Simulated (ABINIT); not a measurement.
Write the native input for ABINIT 10.8.3 (patched build) that does the following.

| Item | Value |
| --- | --- |
| Task | single point |
| Functional | PBEsol |
| Potentials or basis | PseudoDojo NC SR PBEsol v0.4.1 standard |
| Cutoff | 1143 eV |
| k mesh | 7 × 7 × 6 |
| Occupations | fermi-dirac, width 0.05 eV |
| Spin | no spin polarisation |

TiP:

```
CELL_PARAMETERS angstrom
4.23391 0.00000 0.00000
-2.11696 3.66667 0.00000
0.00000 0.00000 4.87092
ATOMIC_POSITIONS crystal
Ti 0.33333 0.66667 0.25000
Ti 0.66667 0.33333 0.75000
P 0.66667 0.33333 0.25000
P 0.33333 0.66667 0.75000
```

The cell comes from a database or a generator and needn't be the stable form of this composition.

These files were run (other wordings do the same):

run.abi

```
# Pseudopotentials
pp_dirpath "./"
pseudos "Ti.upf, P.upf"

# Structure
acell 3*1.0
rprim
     8.0009306494     0.0000000000     0.0000000000
    -4.0004653246     6.9290091963     0.0000000000
     0.0000000000     0.0000000000     9.2047123339
ntypat 2
znucl 22 15
natom 4
typat 1 1 2 2
xred
     0.3333333333     0.6666666667     0.2500000000
     0.6666666667     0.3333333333     0.7500000000
     0.6666666667     0.3333333333     0.2500000000
     0.3333333333     0.6666666667     0.7500000000

# Plane-wave basis
ecut 42.0

# k points
kptopt 1
ngkpt 7 7 6
nshiftk 1
shiftk 0.0 0.0 0.0

# Exchange and correlation
ixc -116133

# Bands and occupations
nband 21
occopt 3
tsmear 0.05 eV

# SCF cycle
nstep 100
tolvrs 1.0e-10

# Output
iomode 3
prtwf 0
prtden 0
prteig 0
prtebands 0
enunit 1
```

Potentials or basis: PseudoDojo NC SR PBEsol v0.4.1 standard.

The run is started by

```bash
$ abinit run.abi > log 2>&1
```

It gave:

```
Pressure                                              : -3.6 GPa
Band gap on the k mesh                                : none (metal or under the smearing width)
Valence electrons inside the program's atomic spheres : Ti 9.55; P 2.87
```

It took 8.7 min on 1 thread of Arm Neoverse V1, with other jobs on the host, peak memory 0.16 GiB.
